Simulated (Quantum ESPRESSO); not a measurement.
GaAs: equation of state with PBE

Crystal: GaAs.

```
As Ga
1.0
    -2.47805    2.63170    1.48483
     2.47805   -2.63170    1.48483
     2.47805    2.63170   -1.48483
As Ga
1 1
Cartesian
  0.0000 0.0000 2.8284
  0.0000 2.6317 0.3031
```

Measurements of this composition are mostly on another form, of space group No. 216.

```yaml
Program: Quantum ESPRESSO 7.5
Task: equation of state
Functional: PBE
Potentials_or_basis: SSSP 1.3 efficiency PBE
Cutoff: 952 eV
Density_cutoff: 7619 eV
k_mesh: 10 × 10 × 10
Occupations: fermi-dirac, width 0.05 eV
Spin: no spin polarisation
Mixing_beta: 0.5
Most_SCF_iterations: 120
SCF_threshold: 4e-10 Ry
```

| Property | Result |
| --- | --- |
| Equilibrium volume | 19.35 Å³/atom |
| Bulk modulus at fixed shape and positions | 65 GPa |
| Pressure derivative of the bulk modulus | 4.4 |

Energy against volume, from the lowest point:
```
volume (Å³/atom)  energy (meV/atom)
          18.205              15.24
          18.592               6.41
          18.979               1.46
          19.367               0.00
          19.754               1.68
          20.141               6.16
          20.529              13.14
```

All runs of the series together: 15 min on 2 threads of Arm Neoverse V1, with other jobs on the host.

Caveat: the cell was scaled at fixed shape and fractional positions, which overstates the stiffness of a crystal with free parameters, most of all of layers and chains.
